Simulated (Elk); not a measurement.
An Elk run on Sb with settings drawn from a wide range, so not all are converged; totals and levels move with the basis, and no second program has checked them. Level of theory: DFT, PBE, all-electron APW+lo, Dirac cores, scalar-relativistic bands (Elk 11.2.3 with local patches). Elk's input is in atomic units.

Command: `OMP_NUM_THREADS=1 elk` The run took about 49 s on 1 thread of a shared machine.

```
tasks
  0
  110
  115
  10
  21

xctype
  20

rgkmax
  6.5

gmaxvr
  18

lmaxapw
  8

lmaxo
  8

lmaxi
  3

nrmtscf
  2

nempty
  8

epspot
  1e-07

epsengy
  1e-05

maxscl
  100

swidth
  0.002

stype
  1

lradstp
  2

mixtype
  3

hmaxvr
  4

tforce
  .false.

lorbcnd
  .true.

sppath
  './'

avec
  6.29278799500 0.00000000000 0.00000000000
  -3.14639399750 5.44971426430 0.00000000000
  0.00000000000 0.00000000000 9.88326763179

atoms
  1
  'Sb.in'
  2
  0.333333333300 0.666666666700 0.250000000000   0.000 0.000 0.000
  0.666666666700 0.333333333300 0.750000000000   0.000 0.000 0.000

ngridk
  9 9 5

wplot
  120 100 1
  -0.55 0.3

plot1d
  9 30
  0.0000000000 0.0000000000 0.0000000000
  0.5000000000 -0.0000000000 0.0000000000
  0.3333333333 0.3333333333 0.0000000000
  0.0000000000 0.0000000000 0.0000000000
  0.0000000000 0.0000000000 0.5000000000
  0.5000000000 -0.0000000000 0.5000000000
  0.3333333333 0.3333333333 0.5000000000
  0.0000000000 0.0000000000 0.5000000000
  0.5000000000 -0.0000000000 0.5000000000
```

Muffin-tin radii in the species files: Sb 2.60 bohr.

The cell comes from COD entry 9013011, which wasn't checked; take it as a given geometry.

No spin–orbit coupling, which matters for the heavy atoms here.

**Question.** What does the run give?

**Answer.** It converged; total energy -12967.2354 Ha, charge error 0.0016 e; sphere charges Sb1 48.92, Sb2 48.92 e; gap none; Sb1 core levels 1s 30280.9, 2s 4602.8, 2p1/2 4305.7, 2p3/2 4053.9, 3s 898.9, 3p1/2 777.5, 3p3/2 731.1, 3d3/2 516.8, 3d5/2 507.1, 4s 144.4, 4p1/2 103.4, 4p3/2 94.8 eV below the Fermi level; 16 SCF iterations.
